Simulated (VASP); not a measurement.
# Al2O3 (Corundum) (R-3c) in VASP: a series of runs

Runs on Al2O3 (Corundum). Level: LDA. Tasks: single point.

All numbers are computed with VASP 6.6.1; they aren't measurements. Logs are shortened: lines on timing, memory, paths and dates and some standing lists are left out, and cuts for length are marked.

### 1 The crystal as given

Symmetry: R-3c, No. 167, trigonal system. The conventional cell has a = 4.760 Å, b = 4.760 Å, c = 12.996 Å, α = 90.00°, β = 90.00°, γ = 120.00°. Al (site symmetry 3) is surrounded by 6 O at 1.85 to 1.97 Å. O (site symmetry 2) has 4 Al at 1.85 to 1.97 Å as nearest neighbours.

### 2 Single point, LDA

The input, INCAR:

```
SYSTEM = Al2O3
  PREC = Accurate
  ENCUT = 460
  EDIFF = 1E-7
  ISMEAR = 0
  SIGMA = 0.05
  LREAL = .False.
  LASPH = .True.
  NELM = 100
  ALGO = Normal
  ISIF = 2
  LWAVE = .False.
  LCHARG = .False.
  GGA = CA
  NBANDS = 35
  ADDGRID = .False.
```

The input, KPOINTS:

```
Automatic mesh
0
Gamma
  3 3 3
  0 0 0
```

The input, POSCAR:

```
Al2O3
1.0
    2.3802500000      1.3742379782      4.3318666667
   -2.3802500000      1.3742379782      4.3318666667
    0.0000000000     -2.7484759565      4.3318666667
Al O
4 6
Direct
    0.8521600000      0.8521600000      0.8521600000
    0.6478400000      0.6478400000      0.6478400000
    0.1478400000      0.1478400000      0.1478400000
    0.3521600000      0.3521600000      0.3521600000
    0.0566800000      0.7500000000      0.4433200000
    0.7500000000      0.4433200000      0.0566800000
    0.4433200000      0.0566800000      0.7500000000
    0.9433200000      0.2500000000      0.5566800000
    0.2500000000      0.5566800000      0.9433200000
    0.5566800000      0.9433200000      0.2500000000
```

Potentials or basis: VASP PAW LDA potentials, release 64 (Al, O).

Started as:

```bash
$ cat potpaw_LDA.64/Al/POTCAR potpaw_LDA.64/O/POTCAR > POTCAR
$ mpirun -np 1 vasp_std > vasp.out
```

OUTCAR:

```text
SYSTEM = Al2O3
   PREC = Accurate
   ENCUT = 460
   EDIFF = 1E-7
   ISMEAR = 0
   LREAL = .False.
   LASPH = .True.
   NELM = 100
   ISIF = 2
   GGA = CA

 Found      6 irreducible k-points:

 Following reciprocal coordinates:
            Coordinates               Weight
  0.000000  0.000000  0.000000      1.000000
  0.333333 -0.000000 -0.000000      6.000000
  0.333333  0.333333 -0.000000      6.000000
 -0.333333  0.333333  0.000000      6.000000
  0.333333  0.333333  0.333333      2.000000
 -0.333333  0.333333  0.333333      6.000000
   k-points           NKPTS =      6   k-points in BZ     NKDIM =      6   number of bands    NBANDS=     35
   number of dos      NEDOS =    301   number of ions     NIONS =     10
   total plane-waves  NPLWV =  46656
   dimension x,y,z NGX =    36 NGY =   36 NGZ =   36
   dimension x,y,z NGXF=    72 NGYF=   72 NGZF=   72
   ions per type =               4   6
   NGX,Y,Z   is equivalent  to a cutoff of  11.67, 11.67, 11.67 a.u.
   NGXF,Y,Z  is equivalent  to a cutoff of  23.33, 23.33, 23.33 a.u.
 SYSTEM =  Al2O3
   PREC   = accura    normal or accurate (medium, high low for compatibility)
   ISTART =      0    job   : 0-new  1-cont  2-samecut
   ICHARG =      2    charge: 1-file 2-atom 10-const
   ISPIN  =      1    spin polarized calculation?
   LNONCOLLINEAR =      F non collinear calculations
   LSORBIT =      F    spin-orbit coupling
   LASPH  =      T    aspherical Exc in radial PAW
   ENCUT  =  460.0 eV  33.81 Ry    5.81 a.u.   8.97  8.97  8.97*2*pi/ulx,y,z
   NELM   =    100;   NELMIN=  2; NELMDL= -5     # of ELM steps
   EDIFF  = 0.1E-06   stopping-criterion for ELM
   LREAL  =      F    real-space projection
   EDIFFG = 0.1E-05   stopping-criterion for IOM
   NSW    =      0    number of steps for IOM
   IBRION =     -1    ionic relax: 0-MD 1-quasi-New 2-CG
   NFREE  =      0    steps in history (QN), initial steepest desc. (CG)
   ISIF   =      2    stress and relaxation
   ISYM   =      2    0-nonsym 1-usesym 2-fastsym
   POTIM  = 0.5000    time-step for ionic-motion
   TEBEG  =    0.0;   TEEND  =   0.0 temperature during run
   PSTRESS=    0.0 pullay stress
   NELECT =      48.0000    total number of electrons
   NUPDOWN=      -1.0000    fix difference up-down
   EMIN   =  10.00;   EMAX   =-10.00  energy-range for DOS
   EFERMI =   0.00;   METHOD = LEGACY
   ISMEAR =     0;   SIGMA  =   0.05  broadening in eV -4-tet -1-fermi 0-gaus
   EFERMI_NEDOS =   21; number of points for ismear=-14 and -15
   IALGO  =     38    algorithm
   IMIX   =      4    mixing-type and parameters
     AMIX     =   0.40;   BMIX     =  1.00
     AMIX_MAG =   1.60;   BMIX_MAG =  1.00
  volume/ion in A,a.u.               =       8.50        57.37
  Fermi-wavevector in a.u.,A,eV,Ry     =   1.353064  2.556920 24.909299  1.830782
  Thomas-Fermi vector in A             =   2.480350
   LORBIT       =      0    0 simple, 1 ext, 2 COOP (PROOUT), +10 PAW based schemes
   GGA     = CA    functional components
   LHFCALC =     F    Hartree Fock is set to
   AEXX    =    0.0000 exact exchange contribution
   IVDW    =     0    specifies the selected vdW correction
   LEPSILON=     F    determine dielectric tensor
   LRPA    =     F    only Hartree local field effects (RPA)
 non-spin polarized calculation
 Gauss-broadening in eV      SIGMA  =   0.05
  energy-cutoff  :      460.00
  volume of cell :       85.02
 maximum number of plane-waves:      1920
   NGX = 17   NGY = 17   NGZ = 17

 number of electron      48.0000015 magnetization

 Free energy of the ion-electron system (eV)
  ---------------------------------------------------
  ext. energy  EPLUGINS =         0.00000000
  ---------------------------------------------------
  free energy    TOTEN  =       -83.10793843 eV

  energy without entropy =      -83.10793843  energy(sigma->0) =      -83.10793843

 E-fermi :   6.0908     XC(G=0): -12.1649

 val. band max:        5.8285357624   @ k =   0.0000   0.0000   0.0000
 cond. band min:      11.9962323172   @ k =   0.0000   0.0000   0.0000
 fundamental gap:      6.1676965548
 Fermi energy:         6.0908136085

 k-point     1 :       0.0000    0.0000    0.0000
  band No.  band energies     occupation
      1     -13.1909      2.00000
      2     -10.7598      2.00000
      3     -10.4666      2.00000
      4     -10.4666      2.00000
      5     -10.1406      2.00000
      6     -10.1406      2.00000
[... 27 lines left out ...]
     34      19.1794      0.00000
     35      20.1998      0.00000

 k-point     2 :       0.3333   -0.0000   -0.0000
  band No.  band energies     occupation
      1     -12.6223      2.00000
      2     -11.3226      2.00000
      3     -10.5289      2.00000
      4     -10.5025      2.00000
      5     -10.3628      2.00000
      6     -10.2182      2.00000
[... 27 lines left out ...]
     34      19.0823      0.00000
     35      19.1458      0.00000

 k-point     3 :       0.3333    0.3333   -0.0000
  band No.  band energies     occupation
      1     -12.4869      2.00000
      2     -10.9902      2.00000
      3     -10.8233      2.00000
      4     -10.7353      2.00000
      5     -10.5724      2.00000
      6     -10.1020      2.00000
[... 27 lines left out ...]
     34      18.9525      0.00000
     35      19.0544      0.00000

 k-point     4 :      -0.3333    0.3333    0.0000
  band No.  band energies     occupation
      1     -11.8194      2.00000
      2     -11.6780      2.00000
      3     -11.0999      2.00000
      4     -10.6245      2.00000
      5     -10.4884      2.00000
      6     -10.1446      2.00000
[... 27 lines left out ...]
     34      19.0247      0.00000
     35      19.5544      0.00000

 k-point     5 :       0.3333    0.3333    0.3333
  band No.  band energies     occupation
      1     -12.7066      2.00000
      2     -11.5279      2.00000
      3     -10.4021      2.00000
      4     -10.4021      2.00000
      5     -10.2384      2.00000
      6     -10.2384      2.00000
[... 27 lines left out ...]
     34      18.4463      0.00000
     35      19.8685      0.00000

 k-point     6 :      -0.3333    0.3333    0.3333
  band No.  band energies     occupation
      1     -11.9279      2.00000
      2     -11.7183      2.00000
      3     -11.1021      2.00000
      4     -10.6979      2.00000
      5     -10.2451      2.00000
      6     -10.1231      2.00000
[... 27 lines left out ...]
     34      18.5764      0.00000
     35      19.1766      0.00000

------------------------ aborting loop because EDIFF is reached ----------------------------------------

  FORCE on cell =-STRESS in cart. coord.  units (eV):
  Direction    XX          YY          ZZ          XY          YZ          ZX
  --------------------------------------------------------------------------------------
  -------------------------------------------------------------------------------------
  Total       -2.7790953     -2.7790953     -2.9866635      0.0000000      0.0000000      0.0000000
  in kB      -52.3724839    -52.3724839    -56.2841383      0.0000000      0.0000000      0.0000000
  external PRESSURE =     -53.6763687 kB  Pullay stress =       0.0000000 kB

 VOLUME and BASIS-vectors are now :
 -----------------------------------------------------------------------------
  energy-cutoff  :      460.00
  volume of cell :       85.02
      direct lattice vectors                 reciprocal lattice vectors
     2.380250000  1.374237978  4.331866667     0.210061968  0.121279334  0.076949121
    -2.380250000  1.374237978  4.331866667    -0.210061968  0.121279334  0.076949121
     0.000000000 -2.748475957  4.331866667     0.000000000 -0.242558668  0.076949121

 POSITION                                       TOTAL-FORCE (eV/Angst)
 -----------------------------------------------------------------------------------
      0.00000     -0.00000     11.07433         0.000000      0.000000     -0.057036
      0.00000     -0.00000      8.41907         0.000000     -0.000000      0.057036
      0.00000     -0.00000      1.92127         0.000000     -0.000000      0.057036
      0.00000     -0.00000      4.57653         0.000000      0.000000     -0.057036
     -1.65027     -0.10988      5.41483        -0.060594     -0.104952     -0.000000
      0.72998      1.48412      5.41483        -0.060594      0.104952     -0.000000
      0.92030     -1.37424      5.41483         0.121189      0.000000     -0.000000
      1.65027      0.10988      7.58077         0.060594      0.104952     -0.000000
     -0.72998     -1.48412      7.58077         0.060594     -0.104952     -0.000000
     -0.92030      1.37424      7.58077        -0.121189      0.000000     -0.000000
 -----------------------------------------------------------------------------------
    total drift:                               -0.000000      0.000000     -0.000000

  FREE ENERGIE OF THE ION-ELECTRON SYSTEM (eV)
  ---------------------------------------------------
  free  energy   TOTEN  =       -83.1079384319 eV

  energy  without entropy=      -83.1079384319  energy(sigma->0) =      -83.10793843
```

It took 7.3 s on 1 thread of Intel Xeon 6975P-C (Granite Rapids), shared host; peak memory 0.16 GiB.

These settings aren't checked as converged: the numbers below hold their error.

Results:

| Quantity | Value |
| --- | --- |
| Free energy | -83.1079 eV |
| Pressure | -5.4 GPa |
| Largest force | 0.121 eV/Å |
| Band gap on the k mesh | 6.17 eV, direct |

Caveat: the k mesh is coarse (spacing up to 0.53 Å⁻¹), so the values aren't converged; the cutoff is under 1.25 times the usual one of these potentials, so pressure, stress and relaxed cells hold a basis-set (Pulay) error.

### 3 Single point, LDA

INCAR: that of step 2 with these lines changed.

```diff
@@ -2,3 +2,3 @@
   PREC = Accurate
-  ENCUT = 460
+  ENCUT = 520
   EDIFF = 1E-7
```

KPOINTS is that of step 2.

POSCAR is that of step 2.

Potentials or basis: VASP PAW LDA potentials, release 64 (Al, O).

Started as:

```bash
$ cat potpaw_LDA.64/Al/POTCAR potpaw_LDA.64/O/POTCAR > POTCAR
$ mpirun -np 1 vasp_std > vasp.out
```

It took 11 s on 1 thread of Intel Xeon 6975P-C (Granite Rapids), shared host; peak memory 0.18 GiB.

These settings aren't checked as converged: the numbers below hold their error.

Results:

- Free energy: -83.0813 eV
- Pressure: -4.5 GPa
- Largest force: 0.123 eV/Å
- Band gap on the k mesh: 6.17 eV, direct

Caveat: the k mesh is coarse (spacing up to 0.53 Å⁻¹), so the values aren't converged.

### 4 Single point, LDA

INCAR: that of step 3 with these lines changed.

```diff
@@ -2,3 +2,3 @@
   PREC = Accurate
-  ENCUT = 520
+  ENCUT = 220
   EDIFF = 1E-7
```

The input, KPOINTS:

```
Automatic mesh
0
Gamma
  5 5 5
  0 0 0
```

POSCAR is that of step 3.

Potentials or basis: VASP PAW LDA potentials, release 64 (Al, O).

Started as:

```bash
$ cat potpaw_LDA.64/Al/POTCAR potpaw_LDA.64/O/POTCAR > POTCAR
$ mpirun -np 1 vasp_std > vasp.out
```

OUTCAR:

```text
SYSTEM = Al2O3
   PREC = Accurate
   ENCUT = 220
   EDIFF = 1E-7
   ISMEAR = 0
   LREAL = .False.
   LASPH = .True.
   NELM = 100
   ISIF = 2
   GGA = CA

 Found     19 irreducible k-points:

 Following reciprocal coordinates:
            Coordinates               Weight
  0.000000  0.000000  0.000000      1.000000
  0.200000 -0.000000  0.000000      6.000000
  0.400000 -0.000000 -0.000000      6.000000
  0.200000  0.200000  0.000000      6.000000
  0.400000  0.200000 -0.000000     12.000000
 -0.400000  0.200000  0.000000     12.000000
   k-points           NKPTS =     19   k-points in BZ     NKDIM =     19   number of bands    NBANDS=     35
   number of dos      NEDOS =    301   number of ions     NIONS =     10
   total plane-waves  NPLWV =  21952
   dimension x,y,z NGX =    28 NGY =   28 NGZ =   28
   dimension x,y,z NGXF=    56 NGYF=   56 NGZF=   56
   ions per type =               4   6
   NGX,Y,Z   is equivalent  to a cutoff of   9.07,  9.07,  9.07 a.u.
   NGXF,Y,Z  is equivalent  to a cutoff of  18.15, 18.15, 18.15 a.u.
 SYSTEM =  Al2O3
   PREC   = accura    normal or accurate (medium, high low for compatibility)
   ISTART =      0    job   : 0-new  1-cont  2-samecut
   ICHARG =      2    charge: 1-file 2-atom 10-const
[... 62 lines left out ...]

 k-point     1 :       0.0000    0.0000    0.0000
  band No.  band energies     occupation
      1     -13.8275      2.00000
      2     -11.5838      2.00000
      3     -11.2780      2.00000
      4     -11.2780      2.00000
      5     -11.0148      2.00000
      6     -11.0148      2.00000
[... 217 lines left out ...]
     34      19.0905      0.00000
     35      19.6741      0.00000

 [... further k-points ...]
[... 5 lines left out ...]
  --------------------------------------------------------------------------------------
  -------------------------------------------------------------------------------------
  Total      -91.5329457    -91.5329457    -92.3976714      0.0000000      0.0000000     -0.0000000
  in kB    -1724.9526183  -1724.9526183  -1741.2485077      0.0000000      0.0000000     -0.0000000
  external PRESSURE =   -1730.3845814 kB  Pullay stress =       0.0000000 kB

 VOLUME and BASIS-vectors are now :
 -----------------------------------------------------------------------------
  energy-cutoff  :      220.00
  volume of cell :       85.02
      direct lattice vectors                 reciprocal lattice vectors
     2.380250000  1.374237978  4.331866667     0.210061968  0.121279334  0.076949121
    -2.380250000  1.374237978  4.331866667    -0.210061968  0.121279334  0.076949121
     0.000000000 -2.748475957  4.331866667     0.000000000 -0.242558668  0.076949121

 POSITION                                       TOTAL-FORCE (eV/Angst)
 -----------------------------------------------------------------------------------
      0.00000     -0.00000     11.07433         0.000000      0.000000     -0.199102
      0.00000     -0.00000      8.41907         0.000000     -0.000000      0.199102
      0.00000     -0.00000      1.92127         0.000000     -0.000000      0.199102
      0.00000     -0.00000      4.57653         0.000000      0.000000     -0.199102
     -1.65027     -0.10988      5.41483        -0.030247     -0.052390      0.000000
      0.72998      1.48412      5.41483        -0.030247      0.052390      0.000000
      0.92030     -1.37424      5.41483         0.060494      0.000000      0.000000
      1.65027      0.10988      7.58077         0.030247      0.052390      0.000000
     -0.72998     -1.48412      7.58077         0.030247     -0.052390      0.000000
     -0.92030      1.37424      7.58077        -0.060494      0.000000      0.000000
 -----------------------------------------------------------------------------------
    total drift:                               -0.000000      0.000000     -0.000000

  FREE ENERGIE OF THE ION-ELECTRON SYSTEM (eV)
  ---------------------------------------------------
  free  energy   TOTEN  =       -85.7833873360 eV

  energy  without entropy=      -85.7833873360  energy(sigma->0) =      -85.78338734
```

OSZICAR:

```text
N       E                     dE             d eps       ncg     rms          rms(c)
DAV:   1     0.904195351414E+02    0.90420E+02   -0.14853E+04  1386   0.652E+02
DAV:   2    -0.837487177722E+02   -0.17417E+03   -0.17015E+03  1657   0.199E+02
DAV:   3    -0.894460180286E+02   -0.56973E+01   -0.56792E+01  1708   0.368E+01
DAV:   4    -0.894747113404E+02   -0.28693E-01   -0.28676E-01  1628   0.280E+00
DAV:   5    -0.894749771354E+02   -0.26580E-03   -0.26574E-03  1721   0.242E-01    0.179E+01
DAV:   6    -0.866729868846E+02    0.28020E+01   -0.31121E+00  1636   0.795E+00    0.106E+01
DAV:   7    -0.858737785853E+02    0.79921E+00   -0.43236E-01  1588   0.295E+00    0.308E+00
DAV:   8    -0.857845303085E+02    0.89248E-01   -0.54220E-02  1612   0.135E+00    0.517E-01
DAV:   9    -0.857834014419E+02    0.11289E-02   -0.96382E-04  1596   0.170E-01    0.216E-01
DAV:  10    -0.857833876432E+02    0.13799E-04   -0.64822E-05  1660   0.428E-02    0.775E-03
DAV:  11    -0.857833877440E+02   -0.10081E-06   -0.12647E-05  1636   0.182E-02    0.845E-03
DAV:  12    -0.857833873131E+02    0.43089E-06   -0.15341E-06  1668   0.654E-03    0.231E-03
DAV:  13    -0.857833873360E+02   -0.22830E-07   -0.49513E-08   892   0.124E-03
   1 F= -.85783387E+02 E0= -.85783387E+02  d E =-.144695E-17
```

Wall time 9.8 s (1 thread of Intel Xeon 6975P-C (Granite Rapids), shared host); peak memory 0.14 GiB.

The run converged, but a check on its numbers failed (symmetry, net force, bounds or a known fault of this set-up), so they aren't taken as properties of the crystal.

Caveat: the cutoff lies under the usual one of these potentials, so the numbers hold a large basis-set error; the pressure on the cell as given is tens of GPa.

(Continued in part 2 of 2.)
